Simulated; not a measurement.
Alloying InGaP₂ with Al

These are results of DFT r2SCAN, scalar-relativistic, plane waves, PAW, not measurements. Settings: 500 eV cutoff, 6×6×4 k-mesh, Gaussian smearing of 0.02 eV, no spin polarisation.

The relaxed crystal:

```
CELL_PARAMETERS angstrom
-8.02758 0.00000 0.00000
-4.01379 6.95209 0.00000
-4.01379 2.31736 -6.58823
ATOMIC_POSITIONS crystal
In 0.00061 0.50061 0.49818
In 0.00061 0.00061 0.49818
In 0.50061 0.50061 0.49818
In 0.50061 0.00061 0.49818
Ga 0.50024 0.00024 0.99928
Ga 0.50024 0.50024 0.99928
Ga 0.00024 0.00024 0.99928
Ga 0.00024 0.50024 0.99928
P 0.61930 0.11930 0.64209
P 0.61930 0.61930 0.64209
P 0.11930 0.11930 0.64209
P 0.11930 0.61930 0.64209
P 0.12985 0.62985 0.11044
P 0.12985 0.12985 0.11044
P 0.62985 0.62985 0.11044
P 0.62985 0.12985 0.11044
```

Al takes some of the 4 In sites (atoms counted from 1 in the order above); cell and atoms are relaxed within the symmetry of each ordered start. The mixing energy is per mixed site over the two end members in this structure and cell, which needn't be the stable phases, so a gain doesn't show that the mixture is stable. These are small ordered cells, not random alloys. Gaps are generalised Kohn–Sham gaps, read on the k-mesh where the zone wasn't searched.

Question: Give the relaxed cell with Al on sites 1 3 4.

Answer:
```
CELL_PARAMETERS angstrom
-7.80368 -0.00008 -0.00045
-3.90177 6.75823 -0.00045
-3.90219 2.25293 -6.37794
ATOMIC_POSITIONS crystal
Al 0.99962 0.50007 0.50026
In 0.99981 0.99981 0.50058
Al 0.50007 0.50007 0.50026
Al 0.50007 0.99962 0.50026
Ga 0.50018 0.00008 0.99965
Ga 0.50020 0.50020 0.99939
Ga 0.00009 0.00009 0.99964
Ga 0.00008 0.50018 0.99965
P 0.60856 0.13057 0.63030
P 0.62514 0.62514 0.62459
P 0.13057 0.13057 0.63028
P 0.13057 0.60856 0.63030
P 0.12491 0.62504 0.12501
P 0.13006 0.13006 0.10982
P 0.62503 0.62503 0.12502
P 0.62504 0.12491 0.12501
```
Mixing energy 15.3 meV/site, space group R3m (160).

Cost: 5 runs of about 70 core-minutes in all, on Oxide Virtual Turin-like Processor (Zen 5) (shared hosts).